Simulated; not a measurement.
HgS:

```
Hg S
1.0
     0.00000    2.92585    2.92585
     2.92585    0.00000    2.92585
     2.92585    2.92585    0.00000
Hg S
1 1
Direct
  0.00000 0.00000 0.00000
  0.75000 0.75000 0.75000
```

Measurements of this composition are mostly on another form, of space group No. 152.

```yaml
Program: an electronic-structure code
Task: relaxation of cell and atoms
Functional: LDA
Potentials_or_basis: all-electron LAPW, scalar-relativistic
Basis_error_allowed: 0.001 eV/atom
k_mesh: 8 × 8 × 8
Occupations: fermi-dirac, width 0.05 eV
Spin: no spin polarisation
```

At the start: volume 25.05 Å³/atom.

Task: Where does the relaxation end?

Result: Over 4 steps the energy falls by 2.0 meV/atom and the volume is 24.55 Å³/atom (-2.0 %); space group F-43m (No. 216, to 0.05 Å).

Step by step:
| step | energy change (eV) | largest force (eV/Å) | volume (Å³) |
| --- | --- | --- | --- |
| 1 | 0.0000 | 0.0000 | 50.09 |
| 2 | -0.0040 | 0.0000 | 49.04 |
| 3 | -0.0041 | 0.0000 | 49.10 |
| 4 | -0.0041 | 0.0000 | 49.10 |

Final structure:
```
Hg S
1.0
     0.00000    2.90643    2.90643
     2.90643    0.00000    2.90643
     2.90643    2.90643    0.00000
Hg S
1 1
Direct
  0.00000 0.00000 0.00000
  0.75000 0.75000 0.75000
```

Timing: the LDA cell relaxation behind this (2 atoms in its input) needed 30 s of wall time on one thread of Arm Neoverse V2, with a peak memory of 0.3 GiB. Launch command: `dft run input.yaml --threads 1 --pin off --max-ram 3072MiB --backend cpu --events-out ev --progress --plain --runs-dir out`. The host was shared, so the time is rough. The program was a development build.
